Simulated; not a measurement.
Input of a run:

Contents of input.yaml:

```yaml
crystal:
  lattice:
    - [4.0365, 0.0, 0.0]
    - [-2.01825, 3.4957115424, 0.0]
    - [0.0, 0.0, 5.1262]
  atoms:
    - { symbol: Te, position: [0.6666666667, 0.3333333333, 0.75] }
    - { symbol: Te, position: [0.3333333333, 0.6666666667, 0.25] }
    - { symbol: Pd, position: [0.0, 0.0, 0.0] }
kpoints:
  mp_grid: { grid: [8, 8, 5] }
scf:
  occupations: { method: fermi_dirac, width: 0.05 }
hamiltonian:
  xc: pbesol
  pseudopotentials: { kind: all_electron, lapw: { basis_error: 0.002 } }
output:
  forces: true
  stress: true
  eigenvalues: true
  dos: { projected: false, de: 0.1, e_range: [-20, 6] }
```

Potentials or basis: all-electron LAPW, scalar-relativistic.

Launch:

```console
$ dft run input.yaml --threads 2 --pin off --max-ram 8192MiB --backend cpu --events-out ev --progress --plain --runs-dir out
```

What does it give for the pressure?

2.5 GPa.

What does it give for the band gap on the k mesh?

None (metal or under the smearing width).

Predict the largest force.

0.709 eV/Å.

Forces in eV/Å, atoms in the order of the input:
```
Te   0.000  0.000 -0.709
Te   0.000  0.000  0.709
Pd   0.000  0.000  0.000
```

Caveat: the cell's inner coordinates are idealised or old, which leaves forces on the atoms. Spin-orbit coupling is left out, which matters for the levels of Te.

Run time: the run behind this (3 atoms in its input) took 45 s of wall time on 2 threads of Intel Xeon at 2.5 GHz (Skylake/Cascade Lake), with a peak memory of 0.48 GiB. The host was shared, and the program was a development build.
